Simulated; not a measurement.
LaMg:

```
La Mg
1.0
     3.96500    0.00000    0.00000
     0.00000    3.96500    0.00000
     0.00000    0.00000    3.96500
La Mg
1 1
Direct
  0.50000 0.50000 0.50000
  0.00000 0.00000 0.00000
```

Base run:

```yaml
Program: an electronic-structure code
Functional: PBE
Potentials_or_basis: all-electron LAPW, scalar-relativistic
Cutoff: 118 eV (chosen from the basis error)
Basis_error_allowed: 0.001 eV/atom
k_mesh: 7 × 7 × 7
Occupations: gaussian, width 0.05 eV
Spin: no spin polarisation
```

Its results: band gap on the k mesh none (metal or under the smearing width); pressure 0.3 GPa.

The run is repeated on the same cell with these changes: functional from PBE to LDA; occupations from gaussian, width 0.05 eV to gaussian, width 0.1 eV. What comes out?

Band gap on the k mesh none (metal or under the smearing width); pressure -2.5 GPa.

Wall time of the runs with 2 atoms in the input: LDA single point, 2.4 s; PBE single point, 2.4 s. They ran on 2 threads of Arm Neoverse V1. This isn't a like-for-like benchmark. The hosts were shared, and the program was a development build.
